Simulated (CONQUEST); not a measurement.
A run of CONQUEST 1.3 is set up as follows.

File Conquest_input:

```
IO.Title SiC
IO.Coordinates coords.dat
IO.FractionalAtomicCoords T
IO.Iprint 2
IO.Iprint_init 1
General.NumberOfSpecies 2
General.PseudopotentialType hamann
AtomMove.TypeOfRun static
AtomMove.FullStress T
Grid.GridCutoff 120
DM.SolutionMethod diagon
Diag.MPMesh T
Diag.GammaCentred T
Diag.MPMeshX 7
Diag.MPMeshY 7
Diag.MPMeshZ 5
Diag.kT 0.00183747
minE.SCTolerance 1e-6
SC.MaxIters 100
IO.AtomChargeOutput T
%block ChemicalSpeciesLabel
1 28.090 Si
2 12.010 C
%endblock
```

coords.dat

```
    5.8233258888     0.0000000000     0.0000000000
    0.0000000000     5.8233258888     0.0000000000
    0.0000000000     0.0000000000     8.2354264511
4
  0.0000000000   0.0000000000   0.0000000000 1 T T T
  0.5000000000   0.5000000000   0.5000000000 1 T T T
  0.0000000000   0.5000000000   0.2500000000 2 T T T
  0.5000000000   0.0000000000   0.7500000000 2 T T T
```

Potentials or basis: PseudoDojo NC PBE, SZP, grid cutoff 120 Ha.

Command:

```bash
$ OMP_NUM_THREADS=1 Conquest
```

(1) What does it give for the band gap on the k mesh?

(2) Estimate the Mulliken charges.

Results:

(1) 1.47 eV.

(2) Si +0.69; C -0.69 e.

Caveat: the atomic basis is small; an odd mesh through Γ misses points on the zone boundary, where band edges often lie; the basis of atomic orbitals isn't converged, which shifts pressures, moduli and gaps; the run breaks the cell's symmetry a little.

The gap isn't set beside the measured one, since this odd mesh misses points on the zone boundary.

The PBE single point behind this took 17 s (wall time) on one thread of AMD EPYC 9R45 (Zen 5). The host was shared, so the time is rough.
